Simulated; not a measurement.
**SiO₂ and its competing phases**

Theory: DFT PBE, scalar-relativistic, plane waves, PAW. Settings: cutoff 420 eV, Γ-centred meshes spaced at most about 0.3 Å⁻¹ (2π included), Gaussian smearing. No spin polarisation.

Energies over the elements count from the elements' standard structures at the same level (O₂ as a molecule), with no fitted energy shifts.

These are static total energies at zero pressure.

The competitors are the elements and 3 reference phases of this chemical system (from databases or known types: Si3O, SiO, SiO2), relaxed at the same level; some compounds that the Crystallography Open Database lists (SiO3) aren't among them, so the margin is a lower bound.

The candidate was reached from: SiO2 type (P4_2/mnm) distorted into a subgroup, changed on relaxing.

```
Si O
1.0
     4.23612    0.00000    0.00000
     0.00000    4.23612    0.00000
     0.00000    0.00000    2.69048
Si O
2 4
Direct
  0.50000 0.50000 0.50000
  0.00000 0.00000 0.00000
  0.69302 0.69302 0.00000
  0.19301 0.80698 0.50000
  0.30699 0.30699 0.00000
  0.80698 0.19301 0.50000
```

**Question.** Is it stable, and against what?

**Answer.** Not the lowest form: another structure of the same formula lies lower. Its formation energy is -2.588 eV/atom. The lowest competing phase at this composition is this:

```json
{"phase": "SiO2", "space group": "I-42d (No. 122)", "source": "COD", "share of atoms": "1.0000", "ΔE_f (eV/atom)": "-2.786"}
```

The candidate lies 198 meV/atom above this phase. Its margin to the true hull is at least that. The same end was reached from a cell as deposited in COD. It is metastable at best. Checks: no imaginary mode on a 2×2×4 q mesh. It has the rutile type.
